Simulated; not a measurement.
The system is YbSn.

```
CELL_PARAMETERS angstrom
3.50725 0.00000 0.00000
0.00000 3.50725 0.00000
0.00000 0.00000 4.40000
ATOMIC_POSITIONS crystal
Yb 0.50000 0.50000 0.50000
Sn 0.00000 0.00000 0.00000
```

```yaml
Program: an electronic-structure code
Task: single point
Functional: PBE
Potentials_or_basis: built-in PAW
Cutoff: "420 eV (not typed: the program's choice for these potentials)"
k_mesh: 8 × 8 × 6
Occupations: fermi-dirac, width 0.05 eV
Spin: collinear spin, ferromagnetic start
Starting_moments: "[1.0, 0.0] μB"
```

On this cell: pressure 0.0 GPa; largest force under 0.003 eV/Å; net moment 0.00 μB per cell; band gap on the k mesh none (metal or under the smearing width).

The same run follows on a disturbed copy (atoms moved at random, drawn with an rms of 0.05 Å):

```
Yb Sn
1.0
     3.50725    0.00000    0.00000
     0.00000    3.50725    0.00000
     0.00000    0.00000    4.40000
Yb Sn
1 1
Direct
  0.51543 0.50438 0.51293
  0.98746 0.99922 0.00737
```

**Question.** What changes?

**Answer.** The energy (extrapolated to zero smearing) moves by +6.4 meV/atom; pressure 0.1 GPa; largest force 0.253 eV/Å; net moment 0.00 μB per cell; band gap on the k mesh none (metal or under the smearing width).

Forces on the atoms (eV/Å):
```
Yb  -0.232 -0.044 -0.092
Sn   0.232  0.044  0.092
```

Stress tensor (GPa, compression positive):
```
-0.51  0.03  0.08
 0.03 -0.45  0.02
 0.08  0.02  1.35
```

Caveats: spin-orbit coupling is left out, which moves the levels of the heavy elements; without U or exact exchange the f levels are misplaced, which can shift volumes; the starting moments weren't kept.

Cost: of two timed runs behind this (PBE single point; inputs of 2 atoms), the shorter needed 7.5 s of wall time and the longer 51 s, on 2 threads of Arm Neoverse V1. Launch command: `dft run input.yaml --threads 2 --pin off --max-ram 5120MiB --backend cpu --events-out ev --progress --plain --runs-dir out`. The hosts were shared, so the times are rough. The program was a development build.
